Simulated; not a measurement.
**Two runs on AgI**

The cell is COD entry 9008829, as deposited and not checked against the literature; nothing was relaxed. It differs from other determinations.

First run: DFT, PBE, PAW with the program's default frozen-core files, scalar-relativistic.

Command: `dft run input.yaml --threads 1 --pin off --max-ram 2048MiB --backend cpu --events-out ev --progress --plain --runs-dir out` The run took 2.6 s on 1 thread of AMD EPYC 9R45 96-Core Processor (Zen 5), on a shared host, peak memory 0.48 GiB.

```yaml
crystal:
  lattice:
    - [0.0, 3.2365, 3.2365]
    - [3.2365, 0.0, 3.2365]
    - [3.2365, 3.2365, 0.0]
  atoms:
    - { symbol: Ag, position: [0.0, 0.0, 0.0] }
    - { symbol: I, position: [0.75, 0.75, 0.75] }
kpoints:
  mp_grid: { grid: [7, 7, 7] }
scf:
  occupations: { method: fermi_dirac, width: 0.01 }
hamiltonian:
  xc: pbe
  pseudopotentials: { kind: paw }
output:
  forces: true
  stress: true
  eigenvalues: true
  efg: { contact_densities: true }
basis:
  ecutwfc: 600
```

Result: converged; pressure 2.23 GPa; gap on the k mesh 1.34 eV (the mesh can miss the band edges); 6 SCF iterations.

Spin–orbit coupling is left out, though it moves levels of the heavy atoms by tenths of an eV or more.

The input is then changed:

```diff
@@ -12,6 +12,7 @@
   occupations: { method: fermi_dirac, width: 0.01 }
 hamiltonian:
-  xc: pbe
+  xc: r2scan
   pseudopotentials: { kind: paw }
+  hubbard: { sites: [{ species: Ag, l: d, u_eff: 4.0 }], double_counting: fll }
 output:
   forces: true
```

Problem. Predict the outcome of the changed run.

Solution. It converged; pressure 2.08 GPa; gap on the k mesh 2.28 eV (the mesh can miss the band edges); 7 SCF iterations.
